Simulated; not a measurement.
Ca: energy above lowest point and pressure against volume scale

Results calculated with an electronic-structure code, not measured. Free energy against uniform scaling of the volume at fixed shape and fractions; periodic cell, basis, potentials, k mesh and filling as listed.

The cell before it is scaled or strained (space group Pm-3m, No. 221):
```
cell vectors (Å)
   2.6150     0.0000     0.0000
   0.0000     2.6150     0.0000
   0.0000     0.0000     2.6150
atoms (fractions of the cell vectors)
Ca  0.00000  0.00000  0.00000
```

Settings of every row: functional PBE; dispersion none; potentials PAW; wave cutoff 500 eV; density cutoff 2000 eV; k mesh 11x11x11; k shift 0x0x0; occupations fermi dirac; smearing width 0.1 eV; spin none.

Limits: all rows lie far from zero pressure; coarse k mesh, up to 40 meV an atom off; minimum outside the range.

| row | volume scale | V (Å³/atom) | energy above lowest point (meV/atom) | pressure (GPa) |
| --- | --- | --- | --- | --- |
| 1 | 0.94 | 16.809 | 570.9 | 49.88 |
| 2 | 0.96 | 17.167 | 462.7 | 47.14 |
| 3 | 0.98 | 17.524 | 360.2 | 44.68 |
| 4 | 1 | 17.882 | ? | ? |
| 5 | 1.02 | 18.24 | 170.8 | 40.28 |
| 6 | 1.04 | 18.597 | 83.2 | 38.24 |
| 7 | 1.06 | 18.955 | 0 | 36.28 |

Question: what energy above lowest point and pressure should row 4 give?

Worked fit of energy above lowest point. Take u = (V_r/V)^(2/3) − 1 with V_r = 17.882 Å³ an atom, which is twice the finite (Eulerian) strain; such expansions in the strain, on which the Birch-Murnaghan equation of state is built, carry the rest volume and the bulk modulus. The shown rows have u = 0.04212, 0.02758, 0.01357, -0.01313, -0.0258, -0.0381. Least squares give energy above lowest point = 263.04 + 7097.2 × u + 5050 × u² meV/atom; a straight line predicts inner rows, each left out in turn, worse (root mean square 3 against 0.13 meV/atom). The rows lie off it by 0.0, 0.1, -0.1, 0.1, -0.1, 0.0. The withheld row has u = 0, so the fit gives 263.04 + 7097.2 × (0) + 5050 × (0)² = 263.0 meV/atom.

The calculation gave 263.1 meV/atom. The fit lies 0.1 meV/atom (0.018 % of the column's range) below it, one unit of the last digit.

Worked fit of pressure. Take u = (V_r/V)^(2/3) − 1 with V_r = 17.882 Å³ an atom, which is twice the finite (Eulerian) strain; such expansions in the strain, on which the Birch-Murnaghan equation of state is built, carry the rest volume and the bulk modulus. The shown rows have u = 0.04212, 0.02758, 0.01357, -0.01313, -0.0258, -0.0381. Least squares give pressure = 42.405 + 164.37 × u + 196.1 × u² + 2711 × u³ GPa; a parabola predicts inner rows, each left out in turn, worse (root mean square 0.062 against 0.011 GPa). The rows lie off it by 0.00, 0.00, 0.00, 0.01, -0.01, 0.00. The withheld row has u = 0, so the fit gives 42.405 + 164.37 × (0) + 196.1 × (0)² + 2711 × (0)³ = 42.41 GPa.

The calculation gave 42.42 GPa. The fit lies 0.01 GPa (0.074 % of the column's range) below it, one unit of the last digit.

Run times: 7 timed runs behind this took 0.72 to 0.85 s of wall time each (median 0.75 s), on one thread of Arm Neoverse V1. The hosts were shared, and the program was a development build.
